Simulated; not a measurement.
Convergence test, MgRh

Computed with DFT PBE, scalar-relativistic, plane waves, PAW.

```xyz
2
Lattice="3.1126 -0.0234 -0.0113 -0.0234 3.1662 -0.0005 -0.0113 -0.0005 3.0662" Properties=species:S:1:pos:R:3 pbc="T T T"
Mg    0.0118   -0.0138   -0.0189
Rh    1.5847    1.6095    1.5349
```

- plane-wave cutoff: 420 eV
- occupation rule: Gaussian smearing, 0.1 eV
- spin treatment: unpolarised

The atoms are held and the k-point mesh is swept. Energies are extrapolated to zero smearing and count from the reference run, 10×10×10. The cell was strained and its atoms displaced at random, so that forces don't vanish. The meshes are Γ-centred. Pressure is positive in compression.

Q: Tried: 1×1×1, 2×2×2, 4×4×4, 6×6×6, 10×10×10. From which k-point mesh on does the energy per atom stay within 100, 10 and 1 meV of the reference?

A: 4×4×4 for 100 meV, none but the reference for 10 meV, none but the reference for 1 meV. The reference itself isn't shown to be converged.

| mesh | ΔE (meV/atom) | P (GPa) | largest change of a force component (eV/Å) | irreducible points |
| --- | --- | --- | --- | --- |
| 1×1×1 | -2051 | -5.86 | 0.138 | 1 |
| 2×2×2 | 851 | 12.62 | 0.015 | 8 |
| 4×4×4 | -75.9 | -0.11 | 0.002 | 36 |
| 6×6×6 | -21.5 | 0.72 | 0.006 | 112 |
| 10×10×10 | 0.00 | 1.15 | 0.000 | 504 |

Run times: 5 timed runs behind this (PBE single point; inputs of 2 atoms) needed 0.89 to 16 s of wall time each (median 1.5 s), on 2 threads (processor not recorded). The program was a development build.
